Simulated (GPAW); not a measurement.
The system is As.

```
CELL_PARAMETERS angstrom
1.88080 1.08588 3.51406
-1.88080 1.08588 3.51406
0.00000 -2.17176 3.51406
ATOMIC_POSITIONS crystal
As 0.22600 0.22600 0.22600
As 0.77400 0.77400 0.77400
```

| Item | Value |
| --- | --- |
| Program | GPAW 26.7.0 |
| Task | relaxation of cell and atoms |
| Functional | r2SCAN |
| Potentials or basis | GPAW PAW data sets (gpaw-data 1.2.1) |
| Cutoff | 600 eV |
| Basis | pw |
| k mesh | 6 × 6 × 6 |
| Occupations | fermi-dirac, width 0.05 eV |
| Spin | no spin polarisation |

At the start: pressure 1.8 GPa; volume 21.53 Å³/atom.

Task: Where does the relaxation end?

Result: Over 10 steps the energy falls by 2.7 meV/atom and the volume is 22.05 Å³/atom (+2.4 %); space group R-3m (No. 166, to 0.05 Å).

The path:
| step | energy change (eV) | largest force (eV/Å) | pressure (GPa) | volume (Å³) |
| --- | --- | --- | --- | --- |
| 1 | 0.0000 | 0.0709 | 1.75 | 43.06 |
| 2 | -0.0016 | 0.0342 | 1.42 | 43.21 |
| 3 | -0.0035 | 0.0264 | 0.85 | 43.49 |
| 4 | -0.0046 | 0.0880 | 0.18 | 43.85 |
| 5 | -0.0045 | 0.1189 | -0.37 | 44.20 |
| 6 | -0.0046 | 0.1124 | -0.34 | 44.19 |
| 7 | -0.0048 | 0.0997 | -0.28 | 44.17 |
| 8 | -0.0050 | 0.0817 | -0.20 | 44.15 |
| 9 | -0.0053 | 0.0594 | -0.10 | 44.12 |
| 10 | -0.0054 | 0.0344 | 0.01 | 44.10 |

Final structure:
```
As
1.0
     1.89492    1.09403    3.54501
    -1.89492    1.09403    3.54501
     0.00000   -2.18807    3.54501
As
2
Direct
  0.22575 0.22575 0.22575
  0.77425 0.77425 0.77425
```

Caveat: the real-space grid changes only in steps as the cell moves; the PAW data sets were made with another functional, which shifts forces and pressure a little.

Cost: a run of the r2SCAN cell relaxation behind this (2 atoms in its input) needed 11 min on one thread of Arm Neoverse V1. The host was shared with other jobs.
